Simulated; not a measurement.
# Defect calculation, host Si

All numbers below come from DFT PBE, scalar-relativistic, plane waves, PAW. Run with 420 eV cutoff, 2×2×2 k-mesh, shifted by half a step, Gaussian smearing of 0.02 eV, collinear spin.

Host crystal, relaxed:

```
Si
1.0
     3.85128    0.00000    0.00000
    -1.92564    3.33531    0.00000
     0.00000    0.00000    6.36502
Si
4
Direct
  0.33333 0.66667 0.06293
  0.66667 0.33333 0.56293
  0.33333 0.66667 0.43707
  0.66667 0.33333 0.93707
```

Supercell of 48 atoms, rows in host cell vectors: -2 -2 1; 2 0 1; 0 2 1. Atoms relax at the host's cell, keeping the symmetry that the supercell leaves at the site. The cell is small, so energies carry finite-size errors of tenths of an eV. The host's Kohn–Sham gap is 0.45 eV. Atoms are taken from and returned to the elements' standard states. Charged cells are corrected for image charges with the computed static dielectric tensor (mean 13.0) and aligned with the host's potential at far atoms (alignment terms reach 0.07 eV). No band-filling term is added, and the Fermi level counts from the host's valence band top.

The defect is a foreign atom on a Si site at (0.333, 0.667, 0.063) of the host cell.

```tsv
charge	E_f at the valence band top (eV)	over the neutral state (eV)	moment (μB)	largest move (Å)	atoms near the site
+1	2.39	0.20	2.00	0.03	4 Si at 2.39 Å
0	2.19	0.00	3.00	0.09	1 Si at 2.37 Å, 3 Si at 2.39 Å
-1	2.45	0.26	4.00	0.07	1 Si at 2.37 Å, 3 Si at 2.38 Å
```

Among the charges computed the stable one is 0 at the valence band top, changing to -1 at 0.26 eV. In charge +1 the extra carrier would gain by moving to a band edge of the host, so it isn't bound in the gap. In charge -1 the cell has partly filled bands: a level of the defect may be part filled, the carrier may sit in the host's bands, or levels may cross between the k points, so transitions that involve it are doubtful.

**Question.** Which element is it? Judge by the nearest distance in charge 0 and covalent radii.
A. Mn
B. B
C. Ti
D. V
E. Sc

**Answer.** A. The nearest neighbour is Si at 2.37 Å, and the summed covalent radii with Si are 1.95 Å for B, 2.50 Å for Mn, 2.81 Å for Sc, 2.71 Å for Ti, 2.64 Å for V, so Mn fits best. Bonds can miss such sums by a tenth of an ångström or more.

Run times: 6 of the runs behind this (inputs of 2 to 48 atoms) took 1.4 s to 3.3 min of wall time each (median 1.7 min), on 1 to 10 threads of various Arm Neoverse and Intel Xeon processors (where recorded). Among them: PBE single point, 7.5 s on 4 threads; PBE relaxation (3 runs), 1.8 to 3.3 min each on 4 threads. Launch command of the longest: `dft run input.yaml --threads 4 --pin off --max-ram 6144MiB --backend cpu --events-out ev --progress --plain --runs-dir out`. The times give a sense of scale, and aren't a controlled comparison. Some machines were shared, and the program was a development build.
